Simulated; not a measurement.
# CaGa$_{2}$P$_{2}$ under strains and displacements

Level of theory: DFT PBE, scalar-relativistic, plane waves, PAW.

Cutoff 420 eV; k points 12×12×4 on the computed 10-atom cell (Γ-centred); Gaussian smearing, width 0.05 eV; no spin polarisation.

Reference cell:

```yaml
crystal:
  lattice:
    - [3.84094, 0.00000, 0.00000]
    - [-1.92047, 3.32635, 0.00000]
    - [0.00000, 0.00000, 16.40002]
  atoms:
    - { symbol: Ca, position: [0.00000, 0.00000, 0.00000] }
    - { symbol: Ca, position: [0.00000, 0.00000, 0.50000] }
    - { symbol: Ga, position: [0.66667, 0.33333, 0.82453] }
    - { symbol: Ga, position: [0.33333, 0.66667, 0.17547] }
    - { symbol: Ga, position: [0.33333, 0.66667, 0.32453] }
    - { symbol: Ga, position: [0.66667, 0.33333, 0.67547] }
    - { symbol: P, position: [0.66667, 0.33333, 0.38452] }
    - { symbol: P, position: [0.33333, 0.66667, 0.61548] }
    - { symbol: P, position: [0.33333, 0.66667, 0.88452] }
    - { symbol: P, position: [0.66667, 0.33333, 0.11548] }
```

Each variant moves atoms of this cell by the vectors given, if any (Å), and then applies a symmetric strain (tensor components, Cartesian axes). The reference cell isn't relaxed at this level. Energies are per atom at zero smearing, counted from the lowest variant. Pressure is positive in compression.

1. strain (xx yy zz yz xz xy, %) 4.00 -6.59 0.83 0.00 5.12 0.00; moves: Ca1 (0.039, -0.023, 0.002); Ca2 (0.039, 0.023, 0.002); Ga3 (-0.012, 0.011, 0.013); Ga4 (0.007, 0.011, -0.008); Ga5 (-0.012, -0.011, 0.013); Ga6 (0.007, -0.011, -0.008); P7 (-0.006, -0.010, -0.024); P8 (-0.028, 0.005, 0.017); P9 (-0.006, 0.010, -0.024); P10 (-0.028, -0.005, 0.017)
2. strain (xx yy zz yz xz xy, %) 1.91 1.86 -1.11 1.05 0.60 -0.04; moves: Ca1 (0.011, 0.000, -0.026); Ca2 (0.005, -0.009, 0.026); Ga3 (-0.014, 0.049, 0.021); Ga4 (-0.032, -0.021, -0.034); Ga5 (0.003, 0.038, 0.034); Ga6 (-0.049, -0.013, -0.021); P7 (0.004, -0.075, 0.060); P8 (-0.021, -0.042, 0.010); P9 (0.026, 0.039, -0.010); P10 (0.067, 0.034, -0.060)
3. strain (xx yy zz yz xz xy, %) 1.52 1.52 7.51 0.00 0.00 0.00; moves: Ga3 (0.000, 0.000, 0.093); Ga4 (0.000, 0.000, -0.093); Ga5 (0.000, 0.000, 0.093); Ga6 (0.000, 0.000, -0.093); P7 (0.000, 0.000, 0.020); P8 (0.000, 0.000, -0.020); P9 (0.000, 0.000, 0.020); P10 (0.000, 0.000, -0.020)

```tsv
result	ΔE (meV/atom)	P (GPa)	largest force (eV/Å)	gap on mesh (eV)
A	44.5	-3.33	0.96	0
B	0.0	-0.12	0.68	0.09
C	85.8	4.84	0.99	0
```

(1) Which variant gave which result?

Answers

(1) A is 3, B is 2, C is 1. The pressure falls as the cell grows: from the smallest volume to the largest the variants are 1, 2, 3.

Cost: 3 runs of about 9.1 core-minutes in all, on Arm Neoverse V2 (shared hosts).